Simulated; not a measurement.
All numbers below come from DFT PBE, scalar-relativistic, plane waves, PAW. All cells share a 420 eV cutoff and Γ-centred k meshes spaced at most about 0.3 Å⁻¹ (about 0.25 or finer for metals, 2π included). No spin polarisation.

These are static total energies at zero pressure.

Two forms of MgAu were relaxed alike.

A.

```cif
data_structure
_symmetry_space_group_name_H-M 'P6/mmm'
_symmetry_Int_Tables_number 191
_cell_length_a 4.6211
_cell_length_b 4.6211
_cell_length_c 5.8786
_cell_angle_alpha 90.000
_cell_angle_beta 90.000
_cell_angle_gamma 120.000
_cell_volume 108.72
loop_
_atom_site_label
_atom_site_type_symbol
_atom_site_symmetry_multiplicity
_atom_site_Wyckoff_symbol
_atom_site_fract_x
_atom_site_fract_y
_atom_site_fract_z
_atom_site_occupancy
Mg1 Mg 2 e 0.00000 0.00000 0.25624 1
Au1 Au 2 d 0.66667 0.33333 0.50000 1
```

B.

```cif
data_structure
_symmetry_space_group_name_H-M 'Pm-3m'
_symmetry_Int_Tables_number 221
_cell_length_a 3.3055
_cell_length_b 3.3055
_cell_length_c 3.3055
_cell_angle_alpha 90.000
_cell_angle_beta 90.000
_cell_angle_gamma 90.000
_cell_volume 36.12
loop_
_atom_site_label
_atom_site_type_symbol
_atom_site_symmetry_multiplicity
_atom_site_Wyckoff_symbol
_atom_site_fract_x
_atom_site_fract_y
_atom_site_fract_z
_atom_site_occupancy
Mg1 Mg 1 b 0.50000 0.50000 0.50000 1
Au1 Au 1 a 0.00000 0.00000 0.00000 1
```

Question: Which would you expect to be lower, and how large is the difference?

Answer: B is lower, by 0.51 eV/atom. A has space group P6/mmm (No. 191), 27.2 Å³/atom and no gap on its mesh; B has the caesium chloride type, space group Pm-3m (No. 221), 18.1 Å³/atom and no gap. Counting all near atoms (those within 1.25 times the shortest distance at each site; a plus sign parts nearer from farther groups), A has Mg 8, Au 3+6 and B has Mg 8+6, Au 8+6. The denser one is the lower, and pressure would at first widen the difference. Origin: A, invented; B, reached from a cell as deposited in COD, among other starts. Shaken at random and relaxed again, B came back. Checks on B: no imaginary mode at Γ (other wave vectors untested).

Spin–orbit coupling, which can matter for Au, is left out. Cells without such a test can be saddle points.
